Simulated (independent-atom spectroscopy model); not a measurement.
Simulated microprobe data: single-scattering Monte Carlo (8000 tracks, Dirac elastic cross sections, Joy-Luo stopping), k-ratios against notional pure-element standards, absorption on the way out, no fluorescence or Coster-Kronig feeding. H to Be give no line.

Problem. At 20 keV and take-off angle 40° a compound of density 7.289 g/cm³ gives the k-ratios Ta Lα 0.159, Tl Mα 0.411, Se Lα 0.220. It holds only these elements. What is its simplest formula?

Solution. The composition follows by iterating the matrix correction: TaTl₃Se₄, with mass fractions Ta 16.3 %, Tl 55.2 %, Se 28.5 %. The matrix corrections, mass fraction over k-ratio, are Ta 1.03, Tl 1.34, Se 1.29; the escaping fractions of the generated X-rays are Ta 0.95, Tl 0.53, Se 0.45.

Run: 0.77 s of CPU time on 1 thread of Intel(R) Xeon(R) Processor @ 2.60GHz (shared host), peak memory 0.87 GiB. The time includes the standards where they had not yet been cached.
